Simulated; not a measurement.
Runs of the program on CdTe. It takes space group F-43m (No. 216, cubic). Conventional cell: a = 6.410 Å, b = 6.410 Å, c = 6.410 Å, α = 90.00°, β = 90.00°, γ = 90.00°. Te (site symmetry -43m) is surrounded by 4 Cd at 2.78 Å. Cd (site symmetry -43m) is surrounded by 4 Te at 2.78 Å.

| task | level | spin | cell | k mesh | cutoff (eV) | points for each segment of the path | mesh quality | gap on the mesh (eV) | pressure (GPa) | relaxed volume (Å³/atom) |
| --- | --- | --- | --- | --- | --- | --- | --- | --- | --- | --- |
| band structure | r2SCAN | SOC, no magnetisation | as given | 5 × 5 × 5 | 500 | 14 | not flagged | 1.12 | 3.3 | - |
| band structure | r2SCAN | off | as given | 7 × 7 × 7 | 500 | 14 | not flagged | (c) | 3.2 | - |
| band structure | r2SCAN0 | off | as given | 4 × 4 × 4 | 500 | 4 | coarse | 2.71 | 2.9 | - |
| relaxation of cell and atoms | HSEsol | off | relaxed | 4 × 4 × 4 | 420 | - | coarse | 1.51 | 0.0 | (a) |
| relaxation of cell and atoms | BLYP | off | relaxed | 7 × 7 × 7 | 420 | - | not flagged | 0.28 | 0.0 | 38.67 |
| band structure | BLYP | off | as given | 7 × 7 × 7 | 420 | 14 | not flagged | 0.78 | 6.9 | - |
| band structure | r2SCANh | off | as given | 4 × 4 × 4 | 500 | 4 | coarse | (b) | 3.2 | - |
| relaxation of cell and atoms | revPBE | off | relaxed | 7 × 7 × 7 | 420 | - | not flagged | 0.60 | 0.0 | 37.46 |

Alike in all rows: potentials or basis built-in PAW; smearing fermi-dirac 0.05 eV.

Question: Fill in the values left out.

Answer: (a) 34.13; (b) 1.90; (c) 1.39.

Caveats: some runs use coarse meshes; the PAW data sets come from PBE, with cores solved anew for the run's functional, which leaves a small shift of forces and pressure; spin-orbit coupling is left out, which moves the levels of the heavy elements (some runs); the plane-wave basis is chosen anew once the cell has moved, so the energies of steps on either side of that aren't comparable (some runs); the thresholds are loose for stress (some runs); odd divisions of the mesh miss points on the zone boundary, where band edges often lie, so the gap on the mesh can be too wide (some runs); the volume moved by over 15 % (some runs); the volume moved by +17 % from the deposited cell, more than functionals usually miss (some runs).

A k mesh can miss the band edges, and rows without SOC leave out spin-orbit coupling on Cd, Te.

Runs at the PBE level aren't shown here.

Cost: 8 timed runs behind this (inputs of 2 atoms) needed 6.8 s to 4.9 min of wall time each (median 44 s), on 2 threads of Intel Xeon at 2.7 GHz. Of these: BLYP band structure, 6.8 s; r2SCAN band structure, 13 s; revPBE cell relaxation, 15 s; r2SCAN band structure with spin-orbit coupling, 74 s; r2SCAN0 band structure, 4.7 min; r2SCANh band structure, 4.9 min. Launch command: `dft run input.yaml --threads 2 --pin off --max-ram 5632MiB --backend cpu --events-out ev --progress --plain --runs-dir out`. The times give a sense of scale, and aren't a controlled comparison. The hosts were shared with other jobs. The program was a development build.
